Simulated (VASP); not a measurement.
# AlAs: band structure

AlAs, F-43m (no. 216), 2 atoms in the cell. TB-mBJ; PAW potentials As, Al (PBE set).

What the run is for: bands; k points a path segment: 32; Route: KPOINTS_OPT.

## Input

INCAR.step1:
```
SYSTEM = AlAs
ISMEAR = 0
SIGMA = 0.03
LWAVE = .TRUE.
LCHARG = .FALSE.
NBANDS = 26
PREC = Accurate
LASPH = .TRUE.
LREAL = .FALSE.
ALGO = Normal
EDIFF = 1E-7
NELM = 120
GGA_COMPAT = .FALSE.
ENCUT = 480
EFERMI = MIDGAP
GGA = PE
```

INCAR.step2, as INCAR.step1 but for:
```
- LWAVE = .TRUE.
- GGA = PE
+ METAGGA = MBJ
+ LWAVE = .FALSE.
+ LMIXTAU = .TRUE.
+ ISTART = 1
```

KPOINTS:
```
Automatic mesh
0
Gamma
  11 11 11
  0 0 0
```

KPOINTS_OPT:
```
path GXWKGLUWLK,UX
32
line-mode
reciprocal
 0.0000000000  0.0000000000  0.0000000000  G
 0.5000000000  0.0000000000  0.5000000000  X

 0.5000000000  0.0000000000  0.5000000000  X
 0.5000000000  0.2500000000  0.7500000000  W

 0.5000000000  0.2500000000  0.7500000000  W
 0.3750000000  0.3750000000  0.7500000000  K

 0.3750000000  0.3750000000  0.7500000000  K
 0.0000000000  0.0000000000  0.0000000000  G

 0.0000000000  0.0000000000  0.0000000000  G
 0.5000000000  0.5000000000  0.5000000000  L

 0.5000000000  0.5000000000  0.5000000000  L
 0.6250000000  0.2500000000  0.6250000000  U

 0.6250000000  0.2500000000  0.6250000000  U
 0.5000000000  0.2500000000  0.7500000000  W

 0.5000000000  0.2500000000  0.7500000000  W
 0.5000000000  0.5000000000  0.5000000000  L

 0.5000000000  0.5000000000  0.5000000000  L
 0.3750000000  0.3750000000  0.7500000000  K

 0.6250000000  0.2500000000  0.6250000000  U
 0.5000000000  0.0000000000  0.5000000000  X
```

POSCAR:
```
AlAs
1.0
    0.0000000000      2.8304000000      2.8304000000
    2.8304000000      0.0000000000      2.8304000000
    2.8304000000      2.8304000000      0.0000000000
As Al
1 1
Direct
    0.7500000000      0.7500000000      0.7500000000
    0.0000000000      0.0000000000      0.0000000000
```

Commands (each step's output is kept before the next begins):
```
cat potpaw_PBE.64/As/POTCAR potpaw_PBE.64/Al/POTCAR > POTCAR
cp INCAR.step1 INCAR
mpirun -np 1 vasp_std > vasp.out
cp INCAR.step2 INCAR
mpirun -np 1 vasp_std > vasp.out
```

## Result

- Gap on the path (eV): 2.162
- Direct gap on the path (eV): 2.965
- Smallest gap over path and mesh (eV): 2.162
- Fermi level (eV): 4.715

VASP 6.6.1 took 160 s on 1 core (Intel Xeon 6975P-C (Granite Rapids)), a shared host.
